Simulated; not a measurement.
Computed with an electronic-structure code, not measured. Plane-wave DFT: an element X is put into a periodic supercell of the crystal below and the atoms relax. X is one of the candidates, and is told by the neutral defect's formation energy over the elements (uncorrected), its moments where the run had spin, and its relaxed neighbours, eight at most.

```
cell
1.0
     5.4331    0.0000    0.0000
    -2.7165    4.7052    0.0000
     0.0000    0.0000    3.1345
La B Rh
1 2 3
Direct
  0.0000 0.0000 0.0000
  0.3333 0.6667 0.0000
  0.6667 0.3333 0.0000
  0.5000 0.0000 0.5000
  0.5000 0.5000 0.5000
  0.0000 0.5000 0.5000
```

- host atoms in supercell: 18
- functional: PBEsol
- wave cutoff: 420 eV
- k mesh: 4, 4, 4
- k shift: 0.5, 0.5, 0.5 mesh steps
- gaussian smearing: 0.05 eV
- start displacement: 0 angstrom
- electrons started on: no chosen atoms
- candidate elements: H, F, Ca, Ti, Y, Zr
- found formation energy: 0.64 eV
- found largest move from host sites: 0.028 angstrom

```tsv
supercell vector	supercell times a (host cell vectors)	supercell times b (host cell vectors)	supercell times c (host cell vectors)
A	-1	-1	1
B	1	0	1
C	0	1	1
```

| change element | change kind | change place a (host cell vectors) | change place b (host cell vectors) | change place c (host cell vectors) |
| --- | --- | --- | --- | --- |
| X | on La | 0 | 0 | 2 |

| found neighbour element | found neighbour distance (angstrom) |
| --- | --- |
| La | 3.106 |
| La | 3.106 |
| B | 3.126 |
| B | 3.126 |
| B | 3.126 |
| B | 3.126 |
| B | 3.126 |
| B | 3.126 |

Problem. Which element is X?

Solution. Ca.

Caveats: the atoms kept the symmetry of the start, so a distorted state could lie lower; the supercell is small.

Wall time of the runs: PBEsol single point (18 atoms), 4.4 s; PBEsol cell relaxation (6 atoms), 9.1 s; PBEsol relaxation (18 atoms), 18 s. They ran on 8 threads of Arm Neoverse V1. Launch command: `dft run input.yaml --threads 8 --pin off --max-ram 14336MiB --backend cpu --events-out ev --progress --plain --runs-dir out`. This isn't a like-for-like benchmark. The machines were shared, so the times are rough. The program was a development build.
